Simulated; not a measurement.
SnSeS under changes of volume

One of the cells (25.975 Å³/atom); the others are scaled copies at fixed shape and fractional positions:

```xyz
3
Lattice="3.7602 0.0000 0.0000 -1.8801 3.2564 0.0000 0.0000 0.0000 6.3640" Properties=species:S:1:pos:R:3 pbc="T T T"
Sn    0.0000    2.1710    0.0487
Se    0.0000    0.0000    4.8221
S     1.8801    1.0855    1.4933
```

The cell comes from a database or a generator and needn't be the stable form of this composition.

```yaml
Program: an electronic-structure code
Functional: r2SCAN
Potentials_or_basis: built-in PAW
Cutoff: "500 eV (not typed: the program's choice for these potentials)"
k_mesh: 8 × 8 × 4
Occupations: fermi-dirac, width 0.05 eV
Spin: no spin polarisation
```

```tsv
volume (Å³/atom)	energy over the lowest point (meV/atom)	pressure (GPa)	gap on the mesh (eV)	largest force (eV/Å)
24.417	22.44	5.0	1.43	0.656
24.936	9.44	3.1	1.38	0.412
25.456	2.17	1.4	1.34	0.188
25.975	0.00	-0.1	1.29	0.017
26.495	2.38	-1.4	1.25	0.206
27.015	?	?	?	?
27.534	18.88	-3.6	1.17	0.538
```

Q: What does the run at 27.015 Å³/atom give?

A: Energy over the lowest point 8.82 meV/atom; pressure -2.6 GPa; gap on the mesh 1.21 eV; largest force 0.379 eV/Å.

Worked out: A Birch-Murnaghan fit of order 3 (a polynomial in V^(-2/3)) to the other rows has its minimum at 25.95 Å³/atom with B0 = V·E''(V) = 70 GPa and B' = 4.7 at fixed shape and positions, which overstates the stiffness. It gives 8.83 meV/atom at 27.015 Å³/atom, against the run's 8.82, and -dE/dV = -2.6 GPa, against -2.6. A straight line through the other rows of the gap, of slope -2.16 eV per unit of ln V, gives 1.21 eV, against the run's 1.21.

Energies are extrapolated to zero smearing.

Caveats: spin-orbit coupling is left out, which moves the levels of the heavy elements; the PAW data sets come from PBE, with cores solved anew for the run's functional, which leaves a small shift of forces and pressure.

A mesh can miss the band edges.

Timing: 7 timed runs behind this (r2SCAN single point; inputs of 3 atoms) took 6.5 to 8.6 s of wall time each (median 7.2 s), on one thread of Intel Xeon at 2.3 GHz. Launch command: `dft run input.yaml --threads 1 --pin off --max-ram 3584MiB --backend cpu --events-out ev --progress --plain --runs-dir out`. The hosts were shared with other jobs. The program was a development build.
